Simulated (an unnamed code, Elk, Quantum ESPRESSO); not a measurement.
MgS: programs and potentials compared

```
S Mg
1.0
     0.00000    2.60165    2.60165
     2.60165    0.00000    2.60165
     2.60165    2.60165    0.00000
S Mg
1 1
Direct
  0.50000 0.50000 0.50000
  0.00000 0.00000 0.00000
```

Alike in all runs: task band structure; functional PBEsol; k mesh 9 × 9 × 9; occupations fermi-dirac, width 0.05 eV; no spin polarisation; no spin-orbit coupling. Pressure is positive in compression and, in plane waves, holds the error of the finite cutoff. Gaps are the smaller of the mesh's and the band path's.

```tsv
program and potentials	plane-wave cutoff (eV)	notes	band gap (eV)	pressure (GPa)
Quantum ESPRESSO, PseudoDojo 0.4.1 SR PBEsol standard	1143	-	?	?
Elk, all-electron APW+lo	-	-	2.71	-
unnamed code, all-electron LAPW, scalar-relativistic	-	-	2.70	-0.96
```

Task: Estimate from the other rows what the run with Quantum ESPRESSO, PseudoDojo 0.4.1 SR PBEsol standard gave.

Result: Band gap 2.70 eV; pressure -0.89 GPa. The other rows, which needn't bracket it: band gap 2.70 to 2.71; pressure -0.96.

The unnamed code was a development build. Quantum ESPRESSO was version 7.5.
